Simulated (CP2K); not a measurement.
Runs of CP2K 2026.2 on Ti2Ag. The cell holds a slab with vacuum, 6 atoms: a = 2.945 Å, b = 2.945 Å, c = 24.968 Å, α = 90.00°, β = 90.00°, γ = 90.00°. 

```tsv
potentials or basis	gap on the mesh (eV)	largest force (eV/Å)	work function (eV)
POTENTIAL_UZH Ti GTH-SCAN-q12, Ag GTH-SCAN-q11; DZVP-MOLOPT-SR-GTH basis	none	(a)	3.60
POTENTIAL_UZH Ti GTH-PBE0-q12, Ag GTH-PBE0-q11; DZVP-MOLOPT-SR-GTH basis	none	0.43	(b)
GTH_POTENTIALS Ti GTH-PADE-q12, Ag GTH-PADE-q11; DZVP-MOLOPT-SR-GTH basis	none	0.11	3.65
GTH_POTENTIALS Ti GTH-BLYP-q12, Ag GTH-BLYP-q11; DZVP-MOLOPT-SR-GTH basis	none	0.11	3.68
GTH_POTENTIALS Ti GTH-PBE-q12, Ag GTH-PBE-q11; DZVP-MOLOPT-SR-GTH basis	none	0.11	3.67
```

Alike in all rows: task work function; level PBE; no spin polarisation; cell as given; k mesh 7 × 7 × 1; smearing fermi-dirac 0.05 eV.

Task: Estimate the missing entries.

Result: (a) 0.28; (b) 3.61.

Caveats: the basis of atomic orbitals isn't converged, which shifts pressures, moduli and gaps; the potentials were made for another functional, which shifts forces and pressure (some runs).

A k mesh can miss the band edges, and the runs leave out spin-orbit coupling on Ag.

A gap of «none» marks a metal or a gap under the smearing width.

Cost: 5 timed runs behind this needed 33 to 35 s of wall time each (median 34 s), on 4 MPI ranks of Arm Neoverse V2. Launch command: `OMP_NUM_THREADS=1 mpirun -n 4 cp2k.psmp -i ti2ag_workfunction.inp -o ti2ag_workfunction.out`. The hosts were shared, so the times are rough.
